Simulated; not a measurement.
Infrared modes and screening in CaC2 (C2/c)

Perturbation theory with PBEsol in a PAW code on the PBEsol cell, ground state and force constants on a 6×6×4 mesh. Spin-unpolarised throughout; all numbers are computed.

Space group C2/c (No. 15), monoclinic; a = 6.519 Å, b = 4.087 Å, c = 7.290 Å, β = 106.1° in the conventional setting, 15.55 Å³ an atom. Around Ca lie 8 C at 2.54–2.80 Å; around C lie 1 C at 1.26 Å and 4 Ca at 2.54–2.80 Å.

```yaml
crystal:
  lattice:
    - [3.25934, -2.04351, 0.03370]
    - [3.25934, 2.04351, 0.03370]
    - [-2.09989, 0.00000, 6.98106]
  atoms:
    - { symbol: Ca, position: [0.17215, 0.82785, 0.75000] }
    - { symbol: Ca, position: [0.82785, 0.17215, 0.25000] }
    - { symbol: C, position: [0.42455, 0.14531, 0.56074] }
    - { symbol: C, position: [0.85469, 0.57545, 0.93926] }
    - { symbol: C, position: [0.14531, 0.42455, 0.06074] }
    - { symbol: C, position: [0.57545, 0.85469, 0.43926] }
```

Optical modes without the longitudinal term:
```
ω (cm⁻¹)  degeneracy  IR intensity, summed over the level ((D/Å)²/amu)
      87           1                                              0.00
     175           1                                              0.00
     198           1                                              0.00
     228           1                                              4.65
     241           1                                              2.29
     246           1                                              0.00
     251           1                                             16.50
     260           1                                              0.00
     289           1                                             11.95
     295           1                                             11.21
     310           1                                              0.00
     330           1                                              1.21
     346           1                                              0.00
    1878           1                                              0.00
    1880           1                                              0.00
```

The zone-centre optical frequencies run from 87 to 1880 cm⁻¹, none imaginary (the rest of the zone wasn't tested). The long-range field leaves the highest mode where it is. Of the real levels 6 are infrared active, the strongest at 251 cm⁻¹.

The electronic dielectric tensor ε∞ is a tensor with principal values 3.78, 4.24, 4.30. With the ions relaxed, ε⁰ is a tensor with principal values 8.7, 9.1, 9.9. Born charges, averaged over directions: Ca +2.27, C -1.14 e.

For comparison, on the r2SCAN cell the mean ε∞ is 3.68 with r2SCAN (ground state on 6×6×4; least gap 2.31 eV in its run on 8×8×4 and the special points), 3.89 with PBE (ground state on 6×6×4; least gap 1.96 eV in its run on 8×8×4 and the special points).

Timing: 8 timed runs behind this took 4.1 s to 1.9 min of wall time each (median 22 s), on 4 threads of Arm Neoverse V1. Of these: PBE band structure (6 atoms), 4.1 s; r2SCAN single point (6 atoms), 8.8 s; PBE relaxation (6 atoms), 10 s; PBEsol relaxation (6 atoms), 14 s; r2SCAN relaxation (6 atoms), 30 s; PBEsol phonon run, 71 s. Launch command: `dft run input.yaml --threads 4 --pin off --max-ram 5529MiB --backend cpu --events-out ev --progress --plain --runs-dir out`. The times give a sense of scale, and aren't a controlled comparison. The hosts were shared, and the program was a development build.
